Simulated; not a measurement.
TiAs:

```xyz
8
Lattice="3.6500 0.0000 0.0000 -1.8250 3.1610 0.0000 0.0000 0.0000 12.3000" Properties=species:S:1:pos:R:3 pbc="T T T"
As    1.8250    1.0537    3.0750
As    0.0000    2.1073    9.2250
As    0.0000    0.0000    6.1500
As    0.0000    0.0000    0.0000
Ti    1.8250    1.0537   10.7625
Ti    0.0000    2.1073    4.6125
Ti    1.8250    1.0537    7.6875
Ti    0.0000    2.1073    1.5375
```

- Program: an electronic-structure code
- Task: relaxation of cell and atoms
- Functional: LDA
- Potentials or basis: built-in PAW
- Cutoff: 420 eV (not typed: the program's choice for these potentials)
- k mesh: 8 × 8 × 3
- Occupations: fermi-dirac, width 0.05 eV
- Spin: no spin polarisation

At the start: volume 17.74 Å³/atom.

Problem. How do energy, volume and symmetry change on relaxing?

Solution. It ends after 6 steps and the volume is 16.32 Å³/atom (-8.0 %); space group P6_3/mmc (No. 194, to 0.05 Å).

The path:
```
step  energy change (eV)  largest force (eV/Å)  volume (Å³)
   1              0.0000                0.8597       141.91
   2             -0.5176                0.0473       126.75
   3             -0.5672                0.0354       131.35
   4             -0.5696                0.0136       130.67
   5             -0.5697                0.0052       130.57
   6             -0.5676                0.0052       130.57
```

Final structure:
```yaml
crystal:
  lattice:
    - [3.56455, 0.00000, 0.00000]
    - [-1.78227, 3.08699, 0.00000]
    - [0.00000, 0.00000, 11.86612]
  atoms:
    - { symbol: As, position: [0.66667, 0.33333, 0.25000] }
    - { symbol: As, position: [0.33333, 0.66667, 0.75000] }
    - { symbol: As, position: [0.00000, 0.00000, 0.50000] }
    - { symbol: As, position: [0.00000, 0.00000, 0.00000] }
    - { symbol: Ti, position: [0.66667, 0.33333, 0.88314] }
    - { symbol: Ti, position: [0.33333, 0.66667, 0.38314] }
    - { symbol: Ti, position: [0.66667, 0.33333, 0.61686] }
    - { symbol: Ti, position: [0.33333, 0.66667, 0.11686] }
```

Caveat: the plane-wave basis is chosen anew once the cell has moved, so the energies of steps on either side of that aren't comparable; the PAW data sets come from PBE, with cores solved anew for the run's functional, which leaves a small shift of forces and pressure.

Cost: the LDA cell relaxation behind this (8 atoms in its input) needed 36 s on 4 threads of Intel Xeon at 2.5 GHz (Skylake/Cascade Lake), with a peak memory of 0.67 GiB. Launch command: `dft run input.yaml --threads 4 --pin off --max-ram 11264MiB --backend cpu --events-out ev --progress --plain --runs-dir out`. The host was shared, and the program was a development build.
